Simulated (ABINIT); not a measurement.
Runs of ABINIT 10.8.3 (patched build) on In2Au. The structure is cubic, space group Fm-3m (No. 225). The conventional cell has a = 6.502 Å, b = 6.502 Å, c = 6.502 Å, α = 90.00°, β = 90.00°, γ = 90.00°. Au (site symmetry m-3m) is surrounded by 8 In at 2.82 Å. In (site symmetry -43m) is surrounded by 4 Au at 2.82 Å. 

```tsv
task	level	potentials or basis	cell	cutoff (eV)	fine-grid cutoff	gap on the mesh (eV)	pressure (GPa)	V0 of scaled cells (Å³/atom)	B0 (GPa)
equation of state	PBEsol	JTH PAW PBE v2.0	as given	599	1197.3 eV	-	-	23.43	(b)
single point	PBE	JTH PAW PBE v2.0	atoms moved at random, drawn with an rms of 0.05 Å	599	1197.3 eV	none	6.2	-	-
equation of state	PBEsol	PseudoDojo NC SR PBEsol v0.4.1 standard	as given	1034	-	-	-	23.49	61
single point	PBEsol	PseudoDojo NC SR PBEsol v0.4.1 standard	as given	1034	-	none	(a)	-	-
single point	PBE	JTH PAW PBE v2.0	as given	599	1197.3 eV	none	5.9	-	-
```

Alike in all rows: no spin polarisation; k mesh 7 × 7 × 7; smearing fermi-dirac 0.05 eV.

Problem. Fill in the values left out.

Solution. (a) 1.6; (b) 62.

Caveats: pressures at fixed basis lie under the slope of the energies (some runs); the PAW data sets were made with another functional, which shifts forces and pressure a little (some runs).

A k mesh can miss the band edges, and the runs leave out spin-orbit coupling on Au, In.

A gap of «none» marks a metal or a gap under the smearing width.

The runs don't all hold the same shells in valence.

Wall-clock times with 3 atoms in the input: PBEsol single point, 2.5 min; PBE single point (2 runs), 85 s to 13 min each; PBEsol equation of state (2 runs), 7.9 to 14 min each. They ran on one thread of Arm Neoverse V1. Launch command: `abinit run.abi > log 2>&1`. The times give a sense of scale, and aren't a controlled comparison. The hosts were shared with other jobs.
